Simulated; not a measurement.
The system is Pb.

```
CELL_PARAMETERS angstrom
3.52437 0.00000 0.00000
-1.76218 3.05219 0.00000
0.00000 0.00000 11.49524
ATOMIC_POSITIONS crystal
Pb 0.66667 0.33333 0.75000
Pb 0.00000 0.00000 0.50000
Pb 0.33333 0.66667 0.25000
Pb 0.00000 0.00000 0.00000
```

This isn't the form of Pb at room conditions, which is fcc.

Base run:

```yaml
Program: an electronic-structure code
Functional: LDA
Potentials_or_basis: all-electron LAPW, scalar-relativistic
Cutoff: 140 eV
Density_cutoff: 559 eV
Basis_error_allowed: 0.002 eV/atom
k_mesh: 9 × 9 × 3
Occupations: fermi-dirac, width 0.05 eV
Spin: no spin polarisation
```

Its results: pressure -3.0 GPa.

Question: After a change of settings the same cell gave: pressure 0.1 GPa. Which change was it?
A. functional from LDA to PBEsol; basis error allowed from 0.002 eV/atom to 0.001 eV/atom
B. functional from LDA to r2SCAN
C. functional from LDA to PBEsol

Answer: B.

Not every run made on this cell is shown here.

Time and hardware: 4 timed runs behind this (inputs of 4 atoms) took 17 to 62 s of wall time each, on 2 threads of Arm Neoverse N1 or Arm Neoverse V2. The hosts were shared with other jobs. The program was a development build.
